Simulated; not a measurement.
CuPd:

```
CELL_PARAMETERS angstrom
1.35458 0.78207 4.21895
-1.35458 0.78207 4.21895
0.00000 -1.56413 4.21895
ATOMIC_POSITIONS crystal
Pd 0.50000 0.50000 0.50000
Cu 0.00000 0.00000 0.00000
```

The cell comes from a database or a generator and needn't be the stable form of this composition.

| Quantity | Value |
| --- | --- |
| Program | unnamed code |
| Task | relaxation of cell and atoms |
| Functional | PBE0 |
| Potentials or basis | built-in PAW |
| Cutoff | 420 eV (not typed: the program's choice for these potentials) |
| k mesh | 6 × 6 × 6 |
| Occupations | fermi-dirac, width 0.05 eV |
| Spin | no spin polarisation |

At the start: volume 13.41 Å³/atom.

Q: How do energy, volume and symmetry change on relaxing?

A: It ends after 7 steps and the volume is 13.56 Å³/atom (+1.1 %); space group R-3m (No. 166, to 0.05 Å).

The path:
| step | energy change (eV) | largest force (eV/Å) | volume (Å³) |
| --- | --- | --- | --- |
| 1 | 0.0000 | 0.0000 | 26.82 |
| 2 | -0.0041 | 0.0000 | 27.07 |
| 3 | -0.0045 | 0.0000 | 27.11 |
| 4 | -0.0045 | 0.0000 | 27.12 |
| 5 | -0.0052 | 0.0000 | 27.12 |
| 6 | -0.0052 | 0.0000 | 27.11 |
| 7 | -0.0052 | 0.0000 | 27.11 |

Final structure:
```xyz
2
Lattice="1.3518 0.7804 4.2832 -1.3518 0.7804 4.2832 0.0000 -1.5609 4.2832" Properties=species:S:1:pos:R:3 pbc="T T T"
Pd    0.0000    0.0000    6.4248
Cu    0.0000    0.0000    0.0000
```

Caveat: the k mesh is coarse (spacing up to 0.45 Å⁻¹), so the values aren't converged, least of all with exact exchange; the plane-wave basis is chosen anew once the cell has moved, so the energies of steps on either side of that aren't comparable; the pressure holds a Pulay correction of +0.3 GPa for the finite cutoff; the PAW data sets come from PBE, with cores solved anew for the run's functional, which leaves a small shift of forces and pressure.

Cost: a run of the PBE0 cell relaxation behind this (2 atoms in its input) needed 3.4 min of wall time on 2 threads of Intel Xeon Platinum 8375C (Ice Lake), with a peak memory of 1.3 GiB. Command: `dft run input.yaml --threads 2 --pin off --max-ram 5632MiB --backend cpu --events-out ev --progress --plain --runs-dir out`. The host was shared, and the program was a development build.
